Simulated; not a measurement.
A relaxation computed with an electronic-structure code, from input to last step.

```yaml
crystal:
  lattice:
    - [3.8754345231, 0.0, 0.0]
    - [-1.9377172616, 3.3562247477, 0.0]
    - [0.0, 0.0, 6.3813773639]
  atoms:
    - { symbol: Zn, position: [0.3333333333, 0.6666666667, 0.0057848901] }
    - { symbol: Zn, position: [0.6666666667, 0.3333333333, 0.5057848901] }
    - { symbol: Se, position: [0.3333333333, 0.6666666667, 0.3792151099] }
    - { symbol: Se, position: [0.6666666667, 0.3333333333, 0.8792151099] }
basis:
  ecutwfc: 420
kpoints:
  mp_grid: { grid: [9, 9, 4] }
hamiltonian:
  xc: pbe
scf:
  occupations: { method: gaussian, width: 0.02 }
output:
  forces: true
  stress: true
  eigenvalues: true
relax:
  adjacent_minimum: "off"
  f_tol: 0.01
  max_steps: 30
  cell: { stress_tol: 0.1, fix: [volume] }
```

```bash
dft run input.yaml --threads 1 --pin off --max-ram 2560MiB --backend cpu --events-out ev --progress --plain --runs-dir out
```

All numbers below come from DFT PBE, scalar-relativistic, plane waves, PAW.

The volume is held at 0.88 times that of the relaxed cell.

Of 4 frames 3 are shown, positions in Å and forces in eV/Å; the SCF threshold varies from step to step. Steps run on the plane waves of an earlier cell, with a Pulay correction in the pressure. The basis is chosen afresh for the last frame, the zero of the energies, and at times for earlier ones too; energy and pressure step there, also at an unchanged geometry.

```xyz
4
Lattice="3.8754 0.0000 0.0000 -1.9377 3.3562 0.0000 0.0000 0.0000 6.3814" Properties=species:S:1:pos:R:3:forces:R:3 pbc="T T T" step=1 free_energy_over_end_meV_per_atom=0.02 pressure_GPa=9.60
Zn    0.0000    2.2375    0.0369    0.0000    0.0000    0.0191
Zn    1.9377    1.1187    3.2276    0.0000    0.0000    0.0191
Se    0.0000    2.2375    2.4199    0.0000    0.0000   -0.0191
Se    1.9377    1.1187    5.6106    0.0000    0.0000   -0.0191
4
Lattice="3.8737 0.0000 0.0000 -1.9368 3.3547 0.0000 0.0000 0.0000 6.3872" Properties=species:S:1:pos:R:3:forces:R:3 pbc="T T T" step=2 free_energy_over_end_meV_per_atom=0.00 pressure_GPa=9.59
Zn    0.0000    2.2365    0.0384    0.0000    0.0000    0.0120
Zn    1.9368    1.1182    3.2320    0.0000    0.0000    0.0120
Se    0.0000    2.2365    2.4207    0.0000    0.0000   -0.0120
Se    1.9368    1.1182    5.6143    0.0000    0.0000   -0.0120
4
Lattice="3.8730 0.0000 0.0000 -1.9365 3.3541 0.0000 0.0000 0.0000 6.3894" Properties=species:S:1:pos:R:3:forces:R:3 pbc="T T T" step=4 free_energy_over_end_meV_per_atom=0.00 pressure_GPa=9.59
Zn    0.0000    2.2361    0.0397    0.0000    0.0000   -0.0026
Zn    1.9365    1.1180    3.2344    0.0000    0.0000   -0.0026
Se    0.0000    2.2361    2.4202    0.0000    0.0000    0.0026
Se    1.9365    1.1180    5.6149    0.0000    0.0000    0.0026
```

The run took 39 s on 1 thread of Intel(R) Xeon(R) Platinum 8259CL CPU @ 2.50GHz (Skylake/Cascade Lake), on a shared host, peak memory 0.52 GiB.